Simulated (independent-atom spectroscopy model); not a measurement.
# SrTaNO₂: microprobe k-ratios

Material: SrTaNO₂, density 7.858 g/cm³ (from a DFT-relaxed cell). Simulated microprobe data: single-scattering Monte Carlo (8000 tracks, Dirac elastic cross sections, Joy-Luo stopping), k-ratios against notional pure-element standards, absorption on the way out, no fluorescence or Coster-Kronig feeding. H to Be give no line. Absorption of lines under 1 keV comes from tables that are poor there, so their k-ratios are uncertain by tens of per cent; lines near an edge of the matrix are ill-defined too.

Beam 15 keV at normal incidence, take-off angle 40°.

| line | mass share (%) | k-ratio | k / mass fraction | escaping fraction | mean depth (nm) |
| --- | --- | --- | --- | --- | --- |
| Sr Lα | 27.9 | 0.200 | 0.72 | 0.58 | 220 |
| Ta Lα | 57.5 | 0.493 | 0.86 | 0.98 | 130 |
| N Kα | 4.5 | 0.0140 | 0.31 | 0.13 | 250 |
| O Kα | 10.2 | 0.0382 | 0.38 | 0.19 | 240 |

Run: 0.68 s of CPU time on 1 thread of Intel(R) Xeon(R) Processor @ 2.60GHz (shared host), peak memory 0.87 GiB. The time includes the standards where they had not yet been cached.
